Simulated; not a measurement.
GdSn3: all-electron results

```xyz
4
Lattice="4.6700 0.0000 0.0000 0.0000 4.6700 0.0000 0.0000 0.0000 4.6700" Properties=species:S:1:pos:R:3 pbc="T T T"
Gd    0.0000    0.0000    0.0000
Sn    0.0000    2.3350    2.3350
Sn    2.3350    0.0000    2.3350
Sn    2.3350    2.3350    0.0000
```

Atom numbers follow the list: Gd1, Sn2, Sn3, Sn4.

The cell is COD entry 1523859, as deposited and not checked against the literature; nothing was relaxed.

Where the f shell is localised, expect the real compound to differ from this run without U.

Other magnetic orders may lie lower; this is the state that the run reached.

Spin–orbit coupling is left out, though it moves levels of the heavy atoms by tenths of an eV or more.

Methods: DFT, PBE, all-electron LAPW, scalar-relativistic; DFT, PBE, PAW with the program's default frozen-core files, scalar-relativistic.

For LAPW: a Γ-centred 9×9×9 k mesh, Fermi–Dirac smearing of 0.05 eV, basis error target 1 meV/atom, spin-polarised from start moments Gd1 7 μB. PAW takes a cutoff of 420 eV at this cell. The runs share mesh, smearing and spin set-up. Values come from LAPW unless marked.

| Quantity | Value |
| --- | --- |
| Pressure at this cell | 2.46 GPa |
| Band gap | none: bands cross the Fermi level, a metal |
| Moment of the cell | 6.76 μB |
| Moments in the spheres | Gd1 6.89, Sn2 -0.04 μB |
| Density of states at the Fermi level (0.2 eV bin) | 2.90 states/eV per cell |
| Löwdin charges (with 0.10 e of the cell spilling out of the atomic basis, so their sizes and signs hang on that basis) | Gd1 0.15, Sn2 -0.02 e |
| Bader charges (from the PAW run) | Gd1 +1.27, Sn2 -0.42 e |
| Volume per atom | 25.46 Å³ |

Time and hardware: of two timed runs behind this (inputs of 4 atoms), the shorter took 23 s of wall time and the longer 57 s, on one thread (processor not recorded). The program was a development build.
